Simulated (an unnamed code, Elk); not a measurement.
## BAs: levels along high-symmetry lines

```xyz
2
Lattice="0.0000 2.3885 2.3885 2.3885 0.0000 2.3885 2.3885 2.3885 0.0000" Properties=species:S:1:pos:R:3 pbc="T T T"
B     0.0000    0.0000    0.0000
As    3.5827    3.5827    3.5827
```

Atoms are numbered in the order listed.

Conventional cell: a = 4.777 Å, b = 4.777 Å, c = 4.777 Å, α = 90.00°, β = 90.00°, γ = 90.00°. B (atom 1) is surrounded by 4 As at 2.07 Å. Around As (atom 2) lie 4 B at 2.07 Å.

The cell is COD entry 9008833, as deposited and not checked against the literature; nothing was relaxed.

All numbers below come from Elk 11.2.3 with local patches, DFT, TB-mBJ exchange potential with LDA correlation, all-electron APW+lo, Dirac cores, scalar-relativistic bands.

Settings: a Γ-centred 12×12×12 k mesh, Fermi–Dirac smearing of 0.0544 eV, R·Kmax = 8 on the mean sphere radius, lmax = 10, no spin polarisation; the energy settled, though the test on the potential was never met; the unnamed code's LAPW agrees with Elk's plain run of this crystal within 0.15 eV in the gap (where the two part, Elk's levels and gaps are left out).

Points in fractions of the reciprocal vectors of this cell: Γ (0, 0, 0), X (-0.5, -0.5, 0), U (-0.375, -0.375, 0.25), K (-0.375, 0, 0.375), L (0, 0, 0.5), W (-0.5, -0.25, 0.25). The path joins them by straight lines in the order Γ–X–U–K–Γ–L–W–X; legs that retrace an earlier one aren't tabulated. Energies are in eV from the top of the valence band.

Metal or insulator at this level of theory?

An insulator or semiconductor: gap 1.74 eV, indirect from Γ to the line Γ–X (-0.5, -0.5, 0).

Tabulate bands 6 to 12, counted from the lowest band of the run, along the path.


```tsv
k (1/Å)	point	band 6	band 7	band 8	band 9	band 10	band 11	band 12
0.00	Γ	-15.24	0.00	0.00	0.00	3.80	3.80	3.80
0.26		-15.02	-0.95	-0.77	-0.77	3.34	4.83	4.83
0.53		-14.36	-2.92	-2.02	-2.02	2.56	6.05	6.86
0.79		-13.31	-5.14	-3.06	-3.06	1.96	4.30	9.13
1.05		-11.94	-7.28	-3.72	-3.72	1.74	2.87	11.30
1.32	X	-10.94	-8.56	-3.94	-3.94	1.92	2.13	12.47
1.47		-10.93	-8.51	-4.34	-3.88	2.07	2.68	12.09
1.63		-10.91	-8.39	-5.10	-3.68	2.29	4.22	11.16
1.78	U	-11.01	-8.19	-5.69	-3.36	2.63	6.18	10.02
1.98		-11.10	-8.07	-5.63	-3.66	3.57	6.98	8.32
2.18		-11.15	-8.01	-5.41	-4.07	5.17	6.11	7.88
2.38		-11.10	-8.07	-5.63	-3.66	3.57	6.98	8.32
2.59	K	-11.01	-8.19	-5.69	-3.36	2.63	6.18	10.02
2.86		-11.84	-7.45	-5.59	-2.54	3.48	7.95	8.58
3.14		-13.13	-5.99	-4.41	-1.55	4.38	6.19	7.00
3.42		-14.26	-3.93	-2.72	-0.68	4.61	4.88	5.58
3.70		-14.99	-1.55	-0.94	-0.16	4.07	4.16	4.57
3.98	Γ	-15.24	0.00	0.00	0.00	3.80	3.80	3.80
4.21		-15.07	-1.31	-0.28	-0.28	4.00	4.18	4.18
4.44		-14.58	-3.62	-0.82	-0.82	3.83	4.90	4.90
4.66		-13.81	-5.90	-1.32	-1.32	3.55	5.31	5.31
4.89		-12.89	-7.77	-1.64	-1.64	3.36	5.33	5.33
5.12	L	-12.35	-8.63	-1.75	-1.75	3.29	5.28	5.28
5.35		-12.19	-8.51	-2.75	-2.07	3.99	5.10	6.05
5.58		-11.76	-8.19	-4.40	-2.94	4.58	5.29	8.22
5.82		-11.15	-8.01	-5.41	-4.07	5.17	6.11	7.88
6.05	W	-10.79	-8.15	-5.24	-4.96	5.81	6.79	7.28
6.27		-10.83	-8.27	-4.94	-4.74	4.27	4.64	9.34
6.49		-10.91	-8.47	-4.30	-4.24	2.61	2.85	11.50
6.71	X	-10.94	-8.56	-3.94	-3.94	1.92	2.13	12.47
```

What is the character of the state at the top of the valence band on the path?

As p 28 %, B p 23 %, As d 4 % inside the spheres, with 44 % between them (or in higher l).

What is the character of the state at the bottom of the conduction band on the path?

As d 7 %, B s 7 %, As p 5 % inside the spheres, with 69 % between them (or in higher l).

Timing: 3 timed runs behind this (inputs of 2 atoms; 1 unconverged or failed). Wall time on one thread (processor not recorded), for example: unnamed code, 37 s. The unnamed code was a development build.
